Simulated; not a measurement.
Crystal: TiAs.

```
CELL_PARAMETERS angstrom
3.68019 0.00000 0.00000
-1.84009 3.18714 0.00000
0.00000 0.00000 6.02367
ATOMIC_POSITIONS crystal
As 0.33333 0.66667 0.25000
As 0.66667 0.33333 0.75000
Ti 0.00000 0.00000 0.00000
Ti 0.00000 0.00000 0.50000
```

The cell is a database's computed one.

Base run:

* Program: an electronic-structure code
* Functional: LDA
* Potentials or basis: built-in PAW
* Cutoff: 420 eV (not typed: the program's choice for these potentials)
* k mesh: 8 × 8 × 5
* Occupations: fermi-dirac, width 0.05 eV
* Spin: no spin polarisation

Its results: band gap on the k mesh none (metal or under the smearing width); pressure -6.8 GPa.

Problem. After a change of settings the same cell gave: band gap on the k mesh none (metal or under the smearing width); pressure -0.1 GPa. Which change was it?
A. functional from LDA to r2SCAN; cutoff from 420 eV (not typed: the program's choice for these potentials) to 500 eV (not typed: the program's choice for these potentials)
B. functional from LDA to PBEsol
C. k mesh from 8 × 8 × 5 to 6 × 6 × 4; spin from no spin polarisation to spin-orbit coupling, no magnetisation; potential files from those of the base run to others of the same set

Solution. A.

Caveats: the PAW data sets come from PBE, with cores solved anew for the run's functional, which leaves a small shift of forces and pressure.

Runs at the PBE level aren't shown here.

Wall time of the runs with 4 atoms in the input: LDA band structure, 7.2 s; PBEsol band structure, 7.3 s; r2SCAN band structure, 14 s; LDA band structure with spin-orbit coupling, 84 s. They ran on one thread of Intel Xeon at 2.3 GHz. This isn't a like-for-like benchmark. The hosts were shared, and the program was a development build.
